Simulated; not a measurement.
Method: DFT PBE, scalar-relativistic, plane waves, PAW.

Settings: cutoff 420 eV, Γ-centred mesh 6×6×8 on the computed 6-atom cell, Gaussian smearing of 0.02 eV; no spin polarisation.

```
Ca C
1.0
     4.40723    0.00000    0.00000
     0.00000    5.90435    0.00000
     0.00000    0.00000    3.89734
Ca C
2 4
Direct
  0.00000 0.00000 0.00000
  0.50000 0.50000 0.50000
  0.88666 0.56447 0.00000
  0.61334 0.06447 0.50000
  0.38666 0.93553 0.50000
  0.13488 0.43835 0.02950
```

(1) Is this geometry at equilibrium? Which atom feels the largest force?

(2) Give all forces and the stress.

Results:

(1) It isn't. Atom 6 (C) feels (-4.04, 2.50, -0.68) eV/Å, 4.802 eV/Å in size.

(2)
```json
{"atom": "Ca1", "Fx": "0.020", "Fy": "0.036", "Fz": "0.025"}
{"atom": "Ca2", "Fx": "0.196", "Fy": "0.054", "Fz": "0.263"}
{"atom": "C3", "Fx": "3.802", "Fy": "-2.605", "Fz": "0.330"}
{"atom": "C4", "Fx": "-0.003", "Fy": "-0.088", "Fz": "0.042"}
{"atom": "C5", "Fx": "0.028", "Fy": "0.102", "Fz": "0.019"}
{"atom": "C6", "Fx": "-4.042", "Fy": "2.501", "Fz": "-0.679"}
```
Stress (GPa, compression positive):
```
-5.94  4.73  0.21
 4.73 -3.23  0.21
 0.21  0.21  0.38
```

The PBE single point behind this (6 atoms in its input) took 71 s of wall time on one thread (processor not recorded). The program was a development build.
